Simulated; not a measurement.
Input deck for the program, then the block of the output on the nuclei.

The start is a COD entry.

```yaml
crystal:
  lattice:
    - [-2.62145, 2.62145, 5.68685]
    - [2.62145, -2.62145, 5.68685]
    - [2.62145, 2.62145, -5.68685]
  atoms:
    - { symbol: Ca, position: [0.25, 0.75, 0.5] }
    - { symbol: Ca, position: [0.5, 0.5, 0.0] }
    - { symbol: W, position: [0.75, 0.25, 0.5] }
    - { symbol: W, position: [0.0, 0.0, 0.0] }
    - { symbol: O, position: [0.5942, 0.4863, 0.4093] }
    - { symbol: O, position: [0.2363, 0.327, 0.3921] }
    - { symbol: O, position: [0.077, 0.1849, 0.5907] }
    - { symbol: O, position: [0.9349, 0.8442, 0.6079] }
    - { symbol: O, position: [0.1558, 0.7637, 0.0907] }
    - { symbol: O, position: [0.5137, 0.923, 0.1079] }
    - { symbol: O, position: [0.673, 0.0651, 0.9093] }
    - { symbol: O, position: [0.8151, 0.4058, 0.8921] }
kpoints:
  mp_grid: { grid: [7, 7, 7] }
scf:
  occupations: { method: fermi_dirac, width: 0.01 }
hamiltonian:
  xc: pbe
  pseudopotentials: { kind: paw }
output:
  forces: true
  stress: true
  populations: true
  efg:
    quadrupole_moments_barn: { Ca: -0.0408, O: -0.02558 }
    contact_densities: true
  write_density: true
  write_potential: true
  elf: true
  volumetric_format: npy
relax:
  f_tol: 0.02
  max_steps: 60
```

```sh
dft run input.yaml --threads 1 --pin off --max-ram 3072MiB --backend cpu --events-out ev --progress --plain --runs-dir out
```

The run relaxes the ions first, and the block belongs to the relaxed positions.

Of the output, the block on the nuclei alone is shown; the set-up, the SCF iterations, energies, forces and stress are cut. One atom of each set with nearly equal values is shown.

```
--- PAW observables at the nuclei: V_zz in 10²¹ V/m², potentials from the cell's mean, atoms counted from 1 ---
  atom   1  Ca V_zz =    -1.283603   η = 0.0000   by run symmetry: allowed   C_q = +1.2663 MHz
            electrostatic potential = -2217.623237 V   contact ρ = 41252.503995 e/Å³
  atom   3  W  V_zz =   +15.003619   η = 0.0000   by run symmetry: allowed
            electrostatic potential = -14801.851277 V   contact ρ = 8822187.701808 e/Å³
  atom   5  O  V_zz =    +2.271360   η = 0.4915   by run symmetry: allowed   C_q = -1.4049 MHz
            electrostatic potential = -624.757651 V   contact ρ = 2158.266824 e/Å³
```

The relaxation (6 steps) took 4.8 min of wall time (4.8 min of CPU time) and 0.73 GiB at its peak, on 1 thread of Arm Neoverse N1 (aarch64; 36 cores open to the job, memory cap 3.0 GiB, no GPU), a shared host with a load of 0.9 a core.

Without spin–orbit coupling the gradients at and beside W can be off by some per cent, at some sites by more.
